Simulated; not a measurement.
The cell is a database entry far from equilibrium at this level of theory, probably a faulty or high-pressure entry; it serves as a test geometry alone. It is an old determination, and later ones may differ. The listed cell was then made from it by scaling, straining or moving an atom.

An input for ScF3: DFT, PBEsol, all-electron PAW with datasets made for the crystal, scalar-relativistic.

Command: `dft run input.yaml --threads 1 --pin off --max-ram 4096MiB --backend cpu --events-out ev --progress --plain --runs-dir out` The run took 33 s on 1 thread of Arm Neoverse V1, on a shared host, peak memory 0.69 GiB.

```yaml
crystal:
  lattice:
    - [2.8334174253, 1.6358743132, 2.3860471099]
    - [-2.8334174253, 1.6358743132, 2.3860471099]
    - [0.0, -3.2717486264, 2.3860471099]
  atoms:
    - { symbol: Sc, position: [0.0, 0.0, 0.0] }
    - { symbol: F, position: [0.5, 0.275, 0.725] }
    - { symbol: F, position: [0.725, 0.5, 0.275] }
    - { symbol: F, position: [0.275, 0.725, 0.5] }
kpoints:
  mp_grid: { grid: [8, 8, 8] }
scf:
  occupations: { method: fermi_dirac, width: 0.01 }
hamiltonian:
  xc: pbesol
  pseudopotentials: { kind: all_electron, datasets: crystal }
output:
  forces: true
  stress: true
  eigenvalues: true
  efg: { contact_densities: true }
```

Set-up and iterations as logged by the program (the results part is left out, to be predicted):

```
hamiltonian.pseudopotentials.datasets: crystal makes datasets for this crystal and solves the spheres of its atoms anew in each pass: cutoff 280.0 eV, the density's 1120.0 eV; for an error of 0.50 meV an atom under PBE, 2.0 meV for the cell; an energy difference from a run of another recipe may be off by several times the error for the cell, under r2SCAN by more, where some 0.1 meV an atom stays at smaller errors; F in spheres of 1.101 Å, 7 of its electrons in bands; Sc in spheres of 1.376 Å, 11 of its electrons in bands
Engine: dft
Pseudopotentials: kind: all_electron
Pseudopotential: Sc, paw, valence charge 11, recommended cutoff 280 eV (normal), Koelling and Harmon's equation, gaussian nucleus
Pseudopotential: F, paw, valence charge 7, recommended cutoff 280 eV (normal), Koelling and Harmon's equation, gaussian nucleus
Functional definition: PBEsol
  exchange = pbesol_x
  correlation = pbesol_c
Crystal: 4 atoms, lattice volume = 66.358 Å³
Basis set: ecut = 280 eV, 727 PW (Γ), exchange–correlation on 48×48×48 points (8 copies of the dense FFT grid, shifted against one another)
Bands: 20, of which v1, the nominal top of the filled ones, is band 16 counted from 1 (15 counted from 0)
Symmetry: 6 space group operations
Space group: R32 (ITA 155), of the structure as read, at distance tolerance 4.0e-5 Å
k-points: 65 of 512 (time reversal used)
Non-local potential: Sc, projectors of the file, l = 0: 2, l = 1: 2, l = 2: 2
Non-local potential: F, projectors of the file, l = 0: 2, l = 1: 2
PAW form: soft (Blöchl's): semilocal exchange-correlation on the pseudo side does not see the compensation charge
PAW one-centre angular grid: Sc, 590 points (default); XC on its mesh's 1957 points in the sphere
PAW one-centre angular grid: F, 110 points (default); XC on its mesh's 1961 points in the sphere
Initial density: superposition of atomic densities (neutral atoms: chi_scale 0, normalization atom)
Initial wavefunctions: pseudopotential atomic-orbital guess
Functional: x = pbesol(κ = 0.804, μ = 0.12345679012345678), c = pbesol(β = 0.046)
iter 1 solved again at ethr=5.10e-2 eV; its pass at ethr=1.00e-1 eV (dr2=1.63e1 eV) is discarded
SCF iter   1: F=—  HF=-28909.085881 eV  |F-HF|=—  |Δ(HF+E_count)|=         —  Δρ=1.28e-1  dr2=1.64e1  ethr=5.10e-2  ⟨swp⟩=2.0  Hψ=5826  notcnv=0
iter 2 solved again at ethr=3.43e-3 eV; its pass at ethr=5.10e-2 eV (dr2=1.10e0 eV) is discarded
SCF iter   2: F=—  HF=-28904.867967 eV  |F-HF|=—  |Δ(HF+E_count)|=    4.22e0  Δρ=5.74e-2  dr2=1.10e0  ethr=3.43e-3  ⟨swp⟩=2.4  Hψ=6265  notcnv=0  defer=3
SCF iter   3: F=—  HF=-28904.361062 eV  |F-HF|=—  |Δ(HF+E_count)|=   5.07e-1  Δρ=2.46e-2  dr2=1.02e0  ethr=3.43e-3  ⟨swp⟩=3.8  Hψ=3465  notcnv=0  defer=2
SCF iter   4: F=—  HF=-28904.340322 eV  |F-HF|=—  |Δ(HF+E_count)|=   2.07e-2  Δρ=4.32e-2  dr2=1.56e0  ethr=3.19e-3  ⟨swp⟩=4.2  Hψ=4166  notcnv=0
SCF iter   5: F=—  HF=-28904.226423 eV  |F-HF|=—  |Δ(HF+E_count)|=   1.14e-1  Δρ=2.50e-2  dr2=5.03e-1  ethr=3.19e-3  ⟨swp⟩=2.0  Hψ=2600  notcnv=0
SCF iter   6: F=—  HF=-28904.186604 eV  |F-HF|=—  |Δ(HF+E_count)|=   3.98e-2  Δρ=7.45e-3  dr2=4.40e-2  ethr=1.57e-3  ⟨swp⟩=3.5  Hψ=2732  notcnv=0
SCF iter   7: F=—  HF=-28904.181963 eV  |F-HF|=—  |Δ(HF+E_count)|=   4.64e-3  Δρ=6.11e-4  dr2=4.78e-4  ethr=1.38e-4  ⟨swp⟩=3.8  Hψ=3284  notcnv=0
SCF iter   8: F=—  HF=-28904.184736 eV  |F-HF|=—  |Δ(HF+E_count)|=   2.77e-3  Δρ=2.60e-4  dr2=5.51e-5  ethr=1.49e-6  ⟨swp⟩=4.0  Hψ=3719  notcnv=0  defer=8
SCF iter   9: F=—  HF=-28904.184708 eV  |F-HF|=—  |Δ(HF+E_count)|=   2.73e-5  Δρ=1.53e-4  dr2=2.81e-5  ethr=1.72e-7  ⟨swp⟩=2.0  Hψ=2399  notcnv=0
SCF iter  10: F=—  HF=-28904.184706 eV  |F-HF|=—  |Δ(HF+E_count)|=   2.46e-6  Δρ=5.03e-5  dr2=2.85e-6  ethr=8.78e-8  ⟨swp⟩=2.9  Hψ=2426  notcnv=0
SCF iter  11: F=—  HF=-28904.184706 eV  |F-HF|=—  |Δ(HF+E_count)|=   2.88e-7  Δρ=1.21e-5  dr2=1.85e-7  ethr=8.91e-9  ⟨swp⟩=3.0  Hψ=2477  notcnv=0
SCF iter  12: F=-28904.184706 eV  HF=-28904.184706 eV  |F-HF|=5.62e-9  |Δ(HF+E_count)|=   8.62e-9  Δρ=2.61e-6  dr2=6.37e-9  ethr=5.77e-10  ⟨swp⟩=3.8  Hψ=2865  notcnv=0
```

(1) What pressure will this run report?

(2) How large will the largest force be?

## Answers

(1) -19.17 GPa (positive in compression).

(2) 4.086 eV/Å.
